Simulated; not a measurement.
**From the elastic tensor of TlCl to moduli and sound speeds**

Level of theory: DFT LDA, scalar-relativistic, plane waves, PAW. Settings: 420 eV plane-wave cutoff, Γ-centred 8×8×8 mesh, fixed occupations. No spin polarisation.

The structure is cubic, space group Fm-3m (No. 225). The conventional cell has a = 6.197 Å, b = 6.197 Å, c = 6.197 Å, α = 90.00°, β = 90.00°, γ = 90.00°. Tl (site symmetry m-3m) has 6 Cl at 3.10 Å as nearest neighbours. Cl (site symmetry m-3m) has 6 Tl at 3.10 Å as nearest neighbours.

Spin–orbit coupling is left out, which can shift energies with elements as heavy as these.

Relaxed-ion constants (GPa, on the Cartesian axes of the calculation):
C11 = 66.1, C12 = 10.9, C13 = 10.9, C22 = 66.1, C23 = 10.9, C33 = 66.1, C44 = 2.7, C55 = 2.7, C66 = 2.7 GPa; the others vanish.

Density 6.694 g/cm³; 2 atoms in 59.49 Å³.

The values that follow are for a polycrystal of randomly turned grains, by Hill's mean where one number stands. In a crystal this anisotropic the Voigt and Reuss bounds lie far apart, so Hill's mean and the sound speeds and Debye temperature from it are rough.

```json
{
  "Bulk modulus, Voigt / Reuss / Hill": "29.3 / 29.3 / 29.3 GPa",
  "Shear modulus, Voigt / Reuss / Hill": "12.7 / 4.3 / 8.5 GPa",
  "Young's modulus": "23 GPa",
  "Poisson ratio": "0.368",
  "Pugh ratio B/G": "3.46",
  "Universal anisotropy index": "9.84",
  "Longitudinal and transverse sound speeds": "2463 and 1125 m/s",
  "Debye temperature from the mean sound speed": "122 K"
}
```

This rock-salt form isn't the usual stable structure of the compound.

Run time: the LDA elastic-constant run behind this (2 atoms in its input) took 27 s (wall time) on one thread (processor not recorded). The program was a development build.
